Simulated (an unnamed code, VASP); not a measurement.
**InGaP2: VASP beside the unnamed code**

```xyz
4
Lattice="1.9860 1.1466 6.4989 -1.9860 1.1466 6.4989 0.0000 -2.2932 6.4989" Properties=species:S:1:pos:R:3 pbc="T T T"
In    0.0000    0.0000    9.7435
Ga    0.0000    0.0000   19.4925
P     0.0000    0.0000    7.2146
P     0.0000    0.0000   17.1654
```

Change from the starting cell: volume scaled by 0.94.

Alike in both runs: task single point; functional PBE; k mesh 8 × 8 × 8; occupations fermi-dirac, width 0.05 eV; no spin polarisation.

|  | VASP | unnamed code |
| --- | --- | --- |
| version | VASP 6.6.1 | unnamed code |
| potentials or method | VASP PAW PBE potentials, release 64 (In_d, Ga_d, P) | unnamed-code PAW |
| plane-wave cutoff (eV) | 520 | 420 |
| valence electrons in the cell | 36 | 36 |

```tsv
	VASP	unnamed code	unnamed code less VASP
gap on the k mesh at the Fermi level (eV)	0.88	0.88	+0.007
least direct gap on the mesh (eV)	0.88	0.88	+0.007
pressure (GPa)	4.8	4.9	+0.05
largest component of the traceless stress (GPa)	0.12	0.13	+0.015
rms of the force components (eV/Å)	0.059	0.061	+0.0021
```

Atom by atom the forces differ by 0.003 eV/Å (rms over components). With one functional, cell and mesh, what is left measures potentials, basis and numerics.

Caveats: spin-orbit coupling is left out, which moves the levels of the heavy elements. A k mesh can miss the band edges.

Cost of the runs:

|  | VASP | unnamed code |
| --- | --- | --- |
| wall time | not given | 5.8 s |
| run on | 1 core | 2 threads |
| processor | AMD EPYC 9R45 (Zen 5) | Intel Xeon at 2.7 GHz |
| launch command | `mpirun -np 1 vasp_std > vasp.out` | `dft run input.yaml --threads 2 --pin off --max-ram 5120MiB --backend cpu --events-out ev --progress --plain --runs-dir out` |

Each run was timed once on a shared host, so it is rough. A time includes anything else that the run computed. The unnamed code was a development build.
